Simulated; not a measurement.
# LaTiNO2: a single-point run

Wanted: field gradients for LaTiNO2.

Computed with an electronic-structure code (DFT, PBE, plane-wave PAW, default files, scalar-relativistic, unless a step's input says otherwise).

## (1) The system as given

The structure is monoclinic, space group P2_1 (No. 4). The conventional cell has a = 5.575 Å, b = 5.564 Å, c = 8.069 Å, α = 90.00°, β = 90.09°, γ = 90.00°. La (site symmetry 1) has 5 O at 2.42 to 2.84 Å and 3 N at 2.53 to 2.83 Å as nearest neighbours. Around La (site symmetry 1) lie 8 O at 2.42 to 3.21 Å and 4 N at 2.54 to 3.06 Å. Ti (site symmetry 1) has 3 N at 1.91 to 2.03 Å and 3 O at 2.05 to 2.15 Å as nearest neighbours. Ti (site symmetry 1) is surrounded by 1 N at 1.87 Å and 5 O at 2.00 to 2.13 Å. N (site symmetry 1) is surrounded by 2 Ti at 1.91 to 1.98 Å and 2 La at 2.53 to 2.54 Å. N (site symmetry 1) is surrounded by 2 Ti at 1.87 to 2.03 Å. O (site symmetry 1) has 2 Ti at 2.03 to 2.04 Å and 2 La at 2.58 to 2.59 Å as nearest neighbours. O (site symmetry 1) has 2 Ti at 2.05 to 2.15 Å and 2 La at 2.42 Å as nearest neighbours. Only part of the 10 independent sites is listed.

Structure file:

```
La Ti N O
1.0
     5.57518    0.00000    0.00000
     0.00000    5.56377    0.00000
    -0.01253    0.00000    8.06911
La Ti N O
4 4 4 8
Direct
  0.25148 0.50648 0.24203
  0.24462 0.50443 0.75767
  0.74852 0.00648 0.75797
  0.75538 0.00443 0.24233
  0.73542 0.50735 0.00254
  0.75261 0.50367 0.48502
  0.26458 0.00735 0.99746
  0.24739 0.00367 0.51497
  0.44886 0.29629 0.99995
  0.75843 0.50075 0.25328
  0.55114 0.79629 0.00005
  0.24157 0.00075 0.74672
  0.55469 0.19650 0.49905
  0.93986 0.17944 0.99983
  0.05872 0.30920 0.49845
  0.76897 0.49594 0.74922
  0.44531 0.69650 0.50095
  0.06014 0.67944 0.00017
  0.94128 0.80920 0.50155
  0.23103 0.99594 0.25078
```

## (2) The run

Contents of input.yaml:

```yaml
crystal:
  lattice:
    - [5.575184, 0.0, 0.0]
    - [0.0, 5.563767, 0.0]
    - [-0.012535, 0.0, 8.069109]
  atoms:
    - { symbol: La, position: [0.251483, 0.50648, 0.242026] }
    - { symbol: La, position: [0.244618, 0.504432, 0.757673] }
    - { symbol: La, position: [0.748517, 0.00648, 0.757974] }
    - { symbol: La, position: [0.755382, 0.004432, 0.242327] }
    - { symbol: Ti, position: [0.735423, 0.507346, 0.002543] }
    - { symbol: Ti, position: [0.752613, 0.50367, 0.485025] }
    - { symbol: Ti, position: [0.264577, 0.007346, 0.997457] }
    - { symbol: Ti, position: [0.247387, 0.00367, 0.514975] }
    - { symbol: "N", position: [0.44886, 0.296294, 0.999951] }
    - { symbol: "N", position: [0.758434, 0.500748, 0.253285] }
    - { symbol: "N", position: [0.55114, 0.796294, 4.9e-05] }
    - { symbol: "N", position: [0.241566, 0.000748, 0.746715] }
    - { symbol: O, position: [0.554688, 0.1965, 0.49905] }
    - { symbol: O, position: [0.93986, 0.17944, 0.999828] }
    - { symbol: O, position: [0.05872, 0.309204, 0.498455] }
    - { symbol: O, position: [0.768968, 0.495944, 0.749224] }
    - { symbol: O, position: [0.445312, 0.6965, 0.50095] }
    - { symbol: O, position: [0.06014, 0.67944, 0.000172] }
    - { symbol: O, position: [0.94128, 0.809204, 0.501545] }
    - { symbol: O, position: [0.231032, 0.995944, 0.250776] }
kpoints:
  mp_grid: { grid: [4, 4, 3] }
scf:
  occupations: { method: fermi_dirac, width: 0.02 }
  max_iter: 80
hamiltonian:
  xc: pbe
  pseudopotentials: { kind: paw }
output:
  forces: true
  stress: true
  populations: true
  efg:
    quadrupole_moments_barn: { La: 0.206, Ti: 0.247, "N": 0.02044, O: -0.02558 }
    contact_densities: true
basis:
  ecutwfc: "80 eV"
```

Started as:

```bash
> dft run input.yaml --threads 1 --pin off --max-ram 2560MiB --backend cpu --events-out ev --progress --plain --runs-dir out
```

**Question.** How will this run end, and is anything wrong with its input?

The run converged and reported no error, with warnings (cutoff below recommended, gradients without spin orbit). It gives a largest force of 4.7 eV/Å, which is large; a structure far from rest gives such values too, whatever the setting.

In the input, basis.ecutwfc is 80 eV. The cutoff lies far under what these potentials need. The potentials' recommended cutoff is 420 eV.

The test: delete basis.ecutwfc (the default then holds).

Cost: of two timed runs behind this (inputs of 20 atoms), the shorter took 15 s of wall time and the longer 57 s, on one thread of Intel Xeon Platinum 8488C (Sapphire Rapids). The hosts were shared, and the program was a development build.
